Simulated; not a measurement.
Input and command of a calculation (plane waves; scalar-relativistic PAW potentials unless the input names others):

```yaml
crystal:
  lattice:
    - [0.0, 3.3281477805, 3.5943996029]
    - [3.3281477805, 0.0, 3.5943996029]
    - [3.3281477805, 3.3281477805, 0.0]
  atoms:
    - { symbol: Sn, position: [0.5, 0.5, 0.5] }
    - { symbol: Sn, position: [0.75, 0.75, 0.75] }
basis:
  ecutwfc: 420
kpoints:
  mp_grid: { grid: [16, 16, 16] }
hamiltonian:
  xc: pbe
scf:
  occupations: { method: gaussian, width: 0.15 }
  max_iter: 1
output:
  forces: true
  eigenvalues: true
  stress: true
```

```bash
dft run input.yaml --threads 2 --pin off --max-ram 5120MiB --backend cpu --events-out ev --progress --plain --runs-dir out
```

Abridged log:
```
Basis set: ecut = 420 eV, 1549 PW (Γ), exchange–correlation on 72×72×64 points (8 copies of the dense FFT grid, shifted against one another)
Bands: 18, of which v1, the nominal top of the filled ones, is band 14 counted from 1 (13 counted from 0)
Symmetry: 16 space group operations
k-points: 349 of 4096
SCF iter   1: F=—  HF=-12048.351349 eV  |F-HF|=—  |Δ(HF+E_count)|=         —  Δρ=8.52e-4  dr2=1.18e-3  ethr=1.77e-3  ⟨swp⟩=4.2  Hψ=65696  notcnv=0
```

Task: Find the fault.

Result: The fault is too few SCF iterations (scf.max_iter: not typed → 1, the first being the value of the sound run). Setting it back cures it. The log, from which this was withheld above, says: «Error: did not converge after 1 iterations: dr2 = 1.18e-3 (threshold 1.00e-7), under the density mixer `msr1`, which `scf.mixing.algorithm: auto` chose by the deck's other keys (type `scf.mixing.algorithm: msr1` to keep it); raise `scf.max_iter`, which need not help a stalled SCF, or adjust the mixing (`scf.mixing`) or, under a smearing, its width (`scf.occupations.width` …» The run stopped without converging. A reference run from the same start on usual settings converged with pressure -2.30 GPa, largest force 0.000 eV/Å, no gap on the mesh.

The run took 10 s on 2 threads of Intel(R) Xeon(R) Processor @ 2.50GHz (Skylake/Cascade Lake), with other jobs on the host, peak memory 0.62 GiB.